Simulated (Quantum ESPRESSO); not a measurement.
A run of Quantum ESPRESSO 7.5:

pw.in

```
&CONTROL
  calculation = 'scf'
  prefix = 'pwscf'
  outdir = './tmp'
  pseudo_dir = './pseudo'
  tprnfor = .true.
  tstress = .true.
  disk_io = 'low'
/
&SYSTEM
  ibrav = 0
  nat = 4
  ntyp = 2
  ecutwfc = 60
  ecutrho = 480
  nbnd = 38
  occupations = 'smearing'
  smearing = 'fd'
  degauss = 0.00367493
/
&ELECTRONS
  conv_thr = 8d-10
  electron_maxstep = 120
  mixing_beta = 0.5
/
ATOMIC_SPECIES
Sn   118.7100 Sn_pbe_v1.uspp.F.UPF
Ge    72.6300 ge_pbe_v1.4.uspp.F.UPF
CELL_PARAMETERS angstrom
   0.1458746400    3.0104696700    3.6543413300
   3.7747357100   -0.5138086100    4.3140245900
   3.3991877400    3.2946049600   -0.1382606400
ATOMIC_POSITIONS crystal
Sn     0.2106095000    0.2658350500    0.2556699900
Sn     0.7513716700    0.7157873500    0.7634750600
Sn     0.5104193700    0.5131891500    0.4781020200
Ge     0.0275994600    0.0051884500    0.0027529400
K_POINTS automatic
7 6 7 0 0 0
```

File pp_density.in:

```
&INPUTPP
  prefix = 'pwscf'
  outdir = './tmp'
  filplot = 'density.dat'
  plot_num = 0
/
&PLOT
  nfile = 1
  filepp(1) = 'density.dat'
  iflag = 3
  output_format = 6
  fileout = 'density.cube'
/
```

Contents of pp_potential.in:

```
&INPUTPP
  prefix = 'pwscf'
  outdir = './tmp'
  filplot = 'potential.dat'
  plot_num = 11
/
&PLOT
  nfile = 1
  filepp(1) = 'potential.dat'
  iflag = 3
  output_format = 6
  fileout = 'potential.cube'
/
```

Potentials or basis: SSSP 1.3 efficiency PBE.

Command:

```console
$ OMP_NUM_THREADS=1 pw.x -in pw.in > pw.out
$ OMP_NUM_THREADS=1 pp.x -in pp_density.in > pp_density.out
$ OMP_NUM_THREADS=1 pp.x -in pp_potential.in > pp_potential.out
```

Hardware: 1 thread of Intel(R) Xeon(R) Platinum 8488C (Sapphire Rapids) (shared host).

**Question.** Estimate the wall time of this run.

**Answer.** It took 6.4 min on 1 thread of Intel(R) Xeon(R) Platinum 8488C (Sapphire Rapids) (shared host), peak memory 0.86 GiB. Counts: scf iterations 10, k pools 1, bands 38, k points 148, g dense 114445.
